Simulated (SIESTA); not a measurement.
ZnGeAs2:

```
CELL_PARAMETERS angstrom
-2.83500 2.83500 5.57500
2.83500 -2.83500 5.57500
2.83500 2.83500 -5.57500
ATOMIC_POSITIONS crystal
As 0.13900 0.62500 0.01400
As 0.87500 0.86100 0.48600
As 0.61100 0.12500 0.98600
As 0.37500 0.38900 0.51400
Ge 0.25000 0.75000 0.50000
Ge 0.50000 0.50000 0.00000
Zn 0.75000 0.25000 0.50000
Zn 0.00000 0.00000 0.00000
```

```yaml
Program: SIESTA 5.4.2
Task: single point
Functional: PBE
Potentials_or_basis: PseudoDojo 0.4 standard (PBE files)
Basis: DZP (energy shift 0.003 Ry; two zetas on semicore shells)
Grid_cutoff: 800 Ry
Energy_shift: 0.003 Ry
k_mesh: 7 × 7 × 7
Occupations: fermi-dirac, width 0.05 eV
Spin: no spin polarisation
```

On this cell: pressure 4.6 GPa; largest force 1.037 eV/Å; band gap on the k mesh 0.41 eV, direct.

The same run follows on a disturbed copy (atoms moved at random, drawn with an rms of 0.05 Å):

```xyz
8
Lattice="-2.8350 2.8350 5.5750 2.8350 -2.8350 5.5750 2.8350 2.8350 -5.5750" Properties=species:S:1:pos:R:3 pbc="T T T"
As    1.4038   -1.3425    4.2293
As    1.3637    1.4033    6.9925
As    1.4132    4.1588   -1.4401
As    1.5207    1.4185    1.3893
Ge    2.8231    0.0133    2.7249
Ge   -0.0129    0.0114    5.6148
Zn   -0.0216    2.8172    2.7321
Zn    0.0270    0.0374    0.0322
```

Task: What changes?

Result: The energy moves by +17.0 meV/atom; pressure 4.8 GPa; largest force 1.483 eV/Å; band gap on the k mesh 0.36 eV, direct.

Forces in eV/Å, atoms in the order of the input:
```
As   0.143 -0.869 -0.641
As   0.815  0.312 -0.412
As   0.021  1.135  0.468
As  -1.466  0.216 -0.044
Ge   0.022 -0.684  1.055
Ge   0.164  0.292 -0.687
Zn   0.373 -0.031  0.596
Zn  -0.073 -0.368 -0.339
```

Stress tensor (GPa, compression positive):
```
 4.89 -0.52  0.63
-0.52  4.93 -0.44
 0.63 -0.44  4.56
```

Caveats: short orbitals over semicore shells can move pressures by several GPa; the valence orbitals were made in a potential fitted to the semicore shell under them, which widens gaps by tenths of an eV or more; an odd mesh through Γ misses points on the zone boundary, where band edges often lie; the basis of atomic orbitals isn't converged, which shifts pressures, moduli and gaps; forces of over 1 eV/Å show positions far from the minimum, so gaps and moduli don't describe the material at rest (some runs).

Time and hardware: of two timed runs behind this (PBE single point; inputs of 8 atoms), the shorter took 4.3 min of wall time and the longer 4.5 min, on one thread of Arm Neoverse V1. Launch command: `siesta < ZnGeAs2.fdf > ZnGeAs2.out 2>&1`. The hosts were shared, so the times are rough.
